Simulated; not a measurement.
# SiC: Hf on a Si site

Level of theory: DFT PBE, scalar-relativistic, plane waves, PAW. Run with 420 eV cutoff, 2×2×2 k-mesh, shifted by half a step, Gaussian smearing of 0.01 eV, collinear spin in charge +1, -1 alone.

Host crystal, relaxed:

```yaml
crystal:
  lattice:
    - [3.09194, 0.00000, 0.00000]
    - [-1.54597, 2.67770, 0.00000]
    - [0.00000, 0.00000, 5.07429]
  atoms:
    - { symbol: Si, position: [0.33333, 0.66667, 0.49958] }
    - { symbol: Si, position: [0.66667, 0.33333, 0.99958] }
    - { symbol: C, position: [0.33333, 0.66667, 0.87542] }
    - { symbol: C, position: [0.66667, 0.33333, 0.37542] }
```

Supercell of 48 atoms, rows in host cell vectors: -2 0 -1; 2 2 -1; 0 -2 -1. Atoms relax at the host's cell, keeping the symmetry that the supercell leaves at the site. The cell is small, so energies carry finite-size errors of tenths of an eV. The host's Kohn–Sham gap is 2.31 eV.

Spin-orbit coupling is left out, which matters for the bands and energies of heavy elements. Starting moments were lost in some runs.

Defect: Hf on a Si site at (0.333, 0.667, 0.500) of the host cell, charge -1.

Problem. Give the relaxed supercell.

Solution.
```xyz
48
Lattice="-6.1839 0.0000 -5.0743 3.0919 5.3554 -5.0743 3.0919 -5.3554 -5.0743" Properties=species:S:1:pos:R:3 pbc="T T T"
Hf   -1.5460   -0.8926   -7.7316
Si   -1.5460   -0.8926   -2.5370
Si    0.0388   -3.6052   -7.6075
Si    1.4963   -0.9087   -2.5332
Si    0.0109    1.8362   -7.6075
Si    0.0079    1.7751   -2.5366
Si   -3.1220   -3.6053   -7.6208
Si   -1.5412    4.4747   -7.6109
Si    1.5914   -0.9011   -7.6208
Si    3.0793    1.7833   -7.6109
Si   -3.1073    1.8287   -7.6208
Si    4.6379   -0.8926   -7.5757
Si   -0.0046   -1.7861   -5.0570
Si    3.0840    3.5794   -5.0632
Si    1.5421   -4.4743   -5.0632
Si   -3.0905   -1.7807   -5.0570
Si    1.5455    0.8861   -5.0746
Si   -4.6320    0.8954   -5.0746
Si    1.5406    0.8962  -10.1489
Si    0.0119    3.5726   -5.0632
Si    3.0485   -1.8127   -5.0850
Si   -1.5481    0.9440  -10.1593
Si   -1.5428    0.8891   -5.0570
Si    0.0456   -1.8090  -10.1593
C    -1.5460   -0.8926   -5.5940
C     1.5460    4.4628   -5.7054
C     0.0040   -3.5738   -5.6989
C    -4.6429   -0.8943   -5.6989
C     0.0010    1.7904   -5.6989
C     3.0911   -3.5897   -5.7138
C     0.0080    1.7924  -10.7975
C     1.5632   -0.8835  -10.7881
C     1.5357   -0.8892   -5.7232
C     3.0755    1.7955   -5.7138
C    -3.0897    1.7745   -5.7232
C    -1.5460   -0.8926  -10.7128
C     0.2073   -1.9060   -8.3139
C    -0.0317   -1.7999   -3.1560
C    -1.5174    0.8725   -3.1560
C    -3.3002   -1.9042   -8.3139
C     1.5356    0.8934   -8.2475
C     1.5505    0.8831   -3.1732
C    -1.5401   -4.4542   -8.2475
C     0.0031    3.6051   -8.2303
C     3.1367   -1.7926   -8.2280
C     4.6090    0.8576   -8.2280
C    -1.5450    1.1325   -8.3139
C    -3.1078    3.6128   -8.2280
```
Around the defect: 3 C at 2.11 Å, 1 C at 2.14 Å, 1 C at 2.98 Å. The run ended with a moment of 0.00 μB, which may not be the ground spin state.

Wall time of the runs with 48 atoms in the input, where recorded: PBE single point, 2.6 s on 4 threads of AMD EPYC 9R14 (Zen 4); PBE relaxation (3 runs), 25 to 40 s each on 4 threads (processor not recorded). Launch command: `dft run input.yaml --threads 4 --pin off --max-ram 6144MiB --backend cpu --events-out ev --progress --plain --runs-dir out`. Each time covers all that its run computed. Some machines were shared, so the times are rough. The program was a development build.
